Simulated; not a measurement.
Geometry optimisation: input, command and trajectory.

```yaml
crystal:
  lattice:
    - [4.0427425183, 0.0, -4.9053653072]
    - [4.0427425183, 0.0, 4.9053653072]
    - [0.0, -7.0022354436, 0.0]
  atoms:
    - { symbol: Al, position: [0.4972657108, 0.4975266563, 0.9945420896] }
    - { symbol: Al, position: [0.2518604218, 0.2499737623, 0.5003325124] }
    - { symbol: Al, position: [0.9971740621, 0.9983820775, 0.0028795122] }
    - { symbol: Ni, position: [0.747691178, 0.7518918892, 0.5018690655] }
    - { symbol: Al, position: [0.9214464041, 0.5706288744, 0.1698150509] }
    - { symbol: Al, position: [0.6712251456, 0.3228964929, 0.6642733729] }
    - { symbol: Al, position: [0.4213602252, 0.068863963, 0.1655428341] }
    - { symbol: Al, position: [0.1775920537, 0.8258318538, 0.6624820238] }
    - { symbol: Al, position: [0.3239896118, 0.6748602644, 0.3308164067] }
    - { symbol: Al, position: [0.0792539793, 0.4357374257, 0.8270968763] }
    - { symbol: Al, position: [0.8203647975, 0.1749945378, 0.3368144913] }
    - { symbol: Al, position: [0.575330654, 0.9330753485, 0.8349421084] }
    - { symbol: Al, position: [0.1786124911, 0.3255055187, 0.1670621928] }
    - { symbol: Ni, position: [0.926571176, 0.0730373034, 0.6707305949] }
    - { symbol: Ni, position: [0.678460561, 0.8232291375, 0.1672263774] }
    - { symbol: Ni, position: [0.4212266459, 0.5734706738, 0.6648586082] }
    - { symbol: Ni, position: [0.0760310484, 0.9280452921, 0.3326305425] }
    - { symbol: Ni, position: [0.8221286588, 0.6774870163, 0.8335273489] }
    - { symbol: Ni, position: [0.5699540537, 0.4269276207, 0.3301425255] }
    - { symbol: Ni, position: [0.3243670696, 0.1764238121, 0.8296576332] }
  symmetry: { detect: false }
basis:
  ecutwfc: 420
kpoints:
  mp_grid: { grid: [2, 2, 2], shift: [0.5, 0.5, 0.5] }
hamiltonian:
  xc: pbe
scf:
  occupations: { method: gaussian, width: 0.1 }
  lower_state_search: "off"
output:
  forces: true
  stress: true
  eigenvalues: true
relax:
  adjacent_minimum: "off"
  f_tol: 0.04
  max_steps: 50
  cell: { stress_tol: 0.3 }
```

```bash
dft run input.yaml --threads 4 --pin off --max-ram 9216MiB --backend cpu --events-out ev --progress --plain --runs-dir out
```

Method: DFT PBE, scalar-relativistic, plane waves, PAW.

Of 6 frames 6 are shown, positions in Å and forces in eV/Å; the SCF threshold varies from step to step. Steps run on the plane waves of an earlier cell, with a Pulay correction in the pressure. The basis is chosen afresh for the last frame, the zero of the energies, and can be on the way; energy and pressure step there, also at an unchanged geometry. Spin polarisation was left out; whether the Ni atoms would carry moments isn't shown by this run.

```xyz
20
Lattice="4.0427 0.0000 -4.9054 4.0427 0.0000 4.9054 0.0000 -7.0022 0.0000" Properties=species:S:1:pos:R:3:forces:R:3 pbc="T T T" step=1 free_energy_over_end_meV_per_atom=61.93 pressure_GPa=2.63
Al    4.0217   -6.9640    0.0013    1.5990    0.6730   -0.5620
Al    2.0288   -3.5034   -0.0093   -0.1720   -1.3790   -0.5310
Al    8.0675   -0.0202    0.0059   -1.0330    1.0140   -0.5080
Ni    6.0624   -3.5142    0.0206   -0.0010    0.0980   -0.0390
Al    6.0321   -1.1891   -1.7209    0.1000   -0.1370    1.4350
Al    4.0190   -4.6514   -1.7087    0.5960   -0.0030    0.1590
Al    1.9818   -1.1592   -1.7291    0.1970    0.0230   -1.3850
Al    4.0566   -4.6389    3.1799   -0.2880   -0.0090    0.3550
Al    4.0381   -2.3165    1.7211    1.3980   -0.8140    0.3420
Al    2.0820   -5.7915    1.7487   -0.4470    0.7260    0.3580
Al    4.0240   -2.3585   -3.1658   -1.2480   -0.5870    0.0240
Al    6.0981   -5.8465    1.7549   -0.2050    0.4040   -0.4630
Al    2.0380   -1.1698    0.7206   -0.3510    0.1000   -0.0470
Ni    4.0412   -4.6966   -4.1869    0.1020    0.2370    0.2340
Ni    6.0709   -1.1710    0.7101   -0.1640    0.0360    0.2280
Ni    4.0213   -4.6555    0.7468    0.3270    0.0860    0.0430
Ni    4.0592   -2.3292    4.1794    0.0600    0.0590    0.2520
Ni    6.0626   -5.8366   -0.7095   -0.0200   -0.0050   -0.1420
Ni    4.0301   -2.3117   -0.7016   -0.2490    0.0750    0.0400
Ni    2.0246   -5.8095   -0.7257   -0.2010   -0.5980    0.2080
20
Lattice="4.0648 -0.0031 -4.9110 4.0761 0.0023 4.9203 0.0007 -7.0333 -0.0038" Properties=species:S:1:pos:R:3:forces:R:3 pbc="T T T" step=2 free_energy_over_end_meV_per_atom=19.13 pressure_GPa=0.69
Al    4.1186   -6.9714   -0.0452    0.5660    0.1860   -0.2430
Al    2.0392   -3.6026   -0.0548   -0.0900   -0.4300   -0.3330
Al    8.0728    0.0316   -0.0264   -0.2610    0.3760   -0.2850
Ni    6.1039   -3.5042    0.0225   -0.0020    0.0680   -0.0110
Al    6.0792   -1.2183   -1.6475    0.0920   -0.2930    0.3090
Al    4.0785   -4.6802   -1.6886    0.3560    0.0290    0.0310
Al    2.0105   -1.1696   -1.7945    0.0770    0.3110   -0.3220
Al    4.0761   -4.6573    3.2205   -0.2980   -0.0780    0.1180
Al    4.1778   -2.3944    1.7553    0.5000   -0.3380   -0.0580
Al    2.0635   -5.7521    1.7555   -0.1710    0.1580    0.1600
Al    3.9306   -2.4147   -3.1498   -0.3820   -0.2830   -0.2090
Al    6.1244   -5.8193    1.7346   -0.1130    0.3200   -0.1080
Al    2.0495   -1.1923    0.7216   -0.1950    0.0250    0.0460
Ni    4.0510   -4.6987   -4.1767    0.1370    0.1670    0.1690
Ni    6.1090   -1.1516    0.7259   -0.1000    0.0190    0.1850
Ni    4.0681   -4.6803    0.7593    0.1290    0.1250    0.0380
Ni    4.1156   -2.3251    4.2218    0.1540    0.0330    0.1980
Ni    6.1076   -5.8274   -0.7267   -0.0190   -0.0380   -0.0470
Ni    4.0330   -2.3274   -0.6793   -0.2680    0.0800    0.0550
Ni    2.0403   -5.8964   -0.7358   -0.1120   -0.4370    0.3060
20
Lattice="4.0972 -0.0186 -4.8996 4.0962 0.0092 4.8988 0.0082 -7.0451 -0.0198" Properties=species:S:1:pos:R:3:forces:R:3 pbc="T T T" step=3 free_energy_over_end_meV_per_atom=1.43 pressure_GPa=0.42
Al    4.1720   -6.9925   -0.0999    0.1570    0.0360   -0.0060
Al    2.0531   -3.6774   -0.2542   -0.0120    0.0890   -0.0440
Al    8.1201    0.0546   -0.0631   -0.0900    0.0210   -0.0340
Ni    6.1460   -3.5059    0.0090    0.0020    0.0900    0.0070
Al    6.1506   -1.3944   -1.6233   -0.0110   -0.0390    0.1430
Al    4.2372   -4.6717   -1.6674    0.0720    0.0840   -0.0760
Al    2.0422   -1.0214   -1.8220    0.0060   -0.1230    0.0130
Al    3.9656   -4.6519    3.2326   -0.0690    0.0430   -0.0810
Al    4.3610   -2.4635    1.7379    0.0870   -0.0340   -0.0810
Al    2.0539   -5.7980    1.7405   -0.0140    0.0380    0.0300
Al    3.8244   -2.4746   -3.1553   -0.0630   -0.0430   -0.1080
Al    6.1496   -5.6395    1.7301   -0.0210    0.0300   -0.1110
Al    2.0486   -1.2892    0.7284   -0.0230    0.0380   -0.0390
Ni    4.1203   -4.6856   -4.1505    0.0460   -0.1130    0.0360
Ni    6.1443   -1.1032    0.7298   -0.0210    0.0070   -0.1390
Ni    4.0738   -4.6782    0.7511    0.0150   -0.0970    0.0150
Ni    4.1938   -2.3085    4.2180   -0.0010    0.0040    0.1310
Ni    6.1515   -5.8718   -0.7284   -0.0080    0.0250    0.0600
Ni    4.0069   -2.3256   -0.6838   -0.0120    0.0190    0.1220
Ni    2.0596   -5.9619   -0.7041   -0.0400   -0.0770    0.1620
20
Lattice="4.1103 -0.0122 -4.9027 4.1124 0.0170 4.9044 -0.0041 -7.0534 -0.0208" Properties=species:S:1:pos:R:3:forces:R:3 pbc="T T T" step=4 free_energy_over_end_meV_per_atom=0.21 pressure_GPa=-0.09
Al    4.1921   -6.9908   -0.1339    0.0060    0.0230    0.0200
Al    2.0512   -3.6768   -0.2575   -0.0040   -0.0130    0.0080
Al    8.1330    0.0642   -0.1175   -0.0020    0.0270    0.0220
Ni    6.1643   -3.4865    0.0294   -0.0060   -0.0060   -0.0050
Al    6.1609   -1.4473   -1.6150    0.0100   -0.0090    0.0230
Al    4.2692   -4.6322   -1.6677    0.0000   -0.0190   -0.0050
Al    2.0523   -1.0377   -1.8241    0.0050   -0.0120    0.0370
Al    3.9426   -4.6161    3.2359    0.0030   -0.0110   -0.0010
Al    4.4010   -2.4628    1.7236   -0.0020   -0.0240   -0.0130
Al    2.0534   -5.8018    1.7610   -0.0100    0.0200   -0.0170
Al    3.8178   -2.4798   -3.1796   -0.0030   -0.0190   -0.0210
Al    6.1640   -5.6282    1.7454   -0.0070    0.0080   -0.0170
Al    2.0530   -1.2603    0.7329    0.0020   -0.0700   -0.0210
Ni    4.1321   -4.7095   -4.1480    0.0220   -0.0020   -0.0020
Ni    6.1665   -1.0743    0.7216   -0.0060   -0.0040   -0.0190
Ni    4.0811   -4.6912    0.7563   -0.0110   -0.0180   -0.0070
Ni    4.2107   -2.3050    4.2300    0.0130    0.0330   -0.0160
Ni    6.1599   -5.8466   -0.7105    0.0080    0.0430    0.0310
Ni    4.0051   -2.3203   -0.6730   -0.0160    0.0300   -0.0160
Ni    2.0493   -5.9909   -0.6677    0.0000    0.0230    0.0180
20
Lattice="4.1113 -0.0169 -4.9014 4.1091 0.0139 4.8996 0.0026 -7.0549 -0.0220" Properties=species:S:1:pos:R:3:forces:R:3 pbc="T T T" step=5 free_energy_over_end_meV_per_atom=0.13 pressure_GPa=0.01
Al    4.1965   -6.9933   -0.1255   -0.0010   -0.0020    0.0000
Al    2.0552   -3.6837   -0.2702    0.0000    0.0060   -0.0020
Al    8.1334    0.0608   -0.1003    0.0000   -0.0060   -0.0040
Ni    6.1638   -3.4915    0.0210    0.0040    0.0020    0.0000
Al    6.1659   -1.4451   -1.6146   -0.0040   -0.0100   -0.0080
Al    4.2779   -4.6383   -1.6701   -0.0050    0.0060    0.0010
Al    2.0538   -1.0380   -1.8216   -0.0020   -0.0010   -0.0060
Al    3.9432   -4.6240    3.2305    0.0030    0.0000   -0.0030
Al    4.4035   -2.4750    1.7169    0.0080    0.0060    0.0060
Al    2.0534   -5.8071    1.7560    0.0050   -0.0060   -0.0050
Al    3.8133   -2.4883   -3.1836   -0.0050    0.0020    0.0090
Al    6.1646   -5.6286    1.7406    0.0000   -0.0020    0.0030
Al    2.0538   -1.2810    0.7308   -0.0010    0.0200    0.0030
Ni    4.1395   -4.7120   -4.1493    0.0040   -0.0110    0.0050
Ni    6.1624   -1.0805    0.7177    0.0040    0.0040   -0.0010
Ni    4.0803   -4.6992    0.7510   -0.0030   -0.0020    0.0060
Ni    4.2139   -2.3033    4.2218   -0.0020   -0.0080    0.0020
Ni    6.1665   -5.8509   -0.7093   -0.0020    0.0050   -0.0020
Ni    4.0049   -2.3182   -0.6792    0.0010   -0.0070    0.0010
Ni    2.0562   -5.9927   -0.6691   -0.0030    0.0020   -0.0020
20
Lattice="4.1113 -0.0169 -4.9014 4.1091 0.0139 4.8996 0.0026 -7.0549 -0.0220" Properties=species:S:1:pos:R:3:forces:R:3 pbc="T T T" step=6 free_energy_over_end_meV_per_atom=0.00 pressure_GPa=0.03
Al    4.1965   -6.9933   -0.1255   -0.0010   -0.0020   -0.0010
Al    2.0552   -3.6837   -0.2702    0.0000    0.0060   -0.0020
Al    8.1334    0.0608   -0.1003    0.0000   -0.0060   -0.0040
Ni    6.1638   -3.4915    0.0210    0.0040    0.0020   -0.0010
Al    6.1659   -1.4451   -1.6146   -0.0040   -0.0100   -0.0080
Al    4.2779   -4.6383   -1.6701   -0.0050    0.0060    0.0010
Al    2.0538   -1.0380   -1.8216   -0.0020    0.0000   -0.0050
Al    3.9432   -4.6240    3.2305    0.0030    0.0000   -0.0030
Al    4.4035   -2.4750    1.7169    0.0080    0.0060    0.0060
Al    2.0534   -5.8071    1.7560    0.0050   -0.0060   -0.0060
Al    3.8133   -2.4883   -3.1836   -0.0050    0.0020    0.0090
Al    6.1646   -5.6286    1.7406    0.0000   -0.0010    0.0030
Al    2.0538   -1.2810    0.7308   -0.0010    0.0200    0.0030
Ni    4.1395   -4.7120   -4.1493    0.0040   -0.0110    0.0050
Ni    6.1624   -1.0805    0.7177    0.0040    0.0040   -0.0010
Ni    4.0803   -4.6992    0.7510   -0.0030   -0.0020    0.0060
Ni    4.2139   -2.3033    4.2218   -0.0020   -0.0080    0.0020
Ni    6.1665   -5.8509   -0.7093   -0.0020    0.0050   -0.0020
Ni    4.0049   -2.3182   -0.6792    0.0010   -0.0070    0.0010
Ni    2.0562   -5.9927   -0.6691   -0.0030    0.0020   -0.0020
```

Time: 41 s on 4 threads of Arm Neoverse V1 (shared host), peak memory 0.85 GiB.

The k mesh is coarse.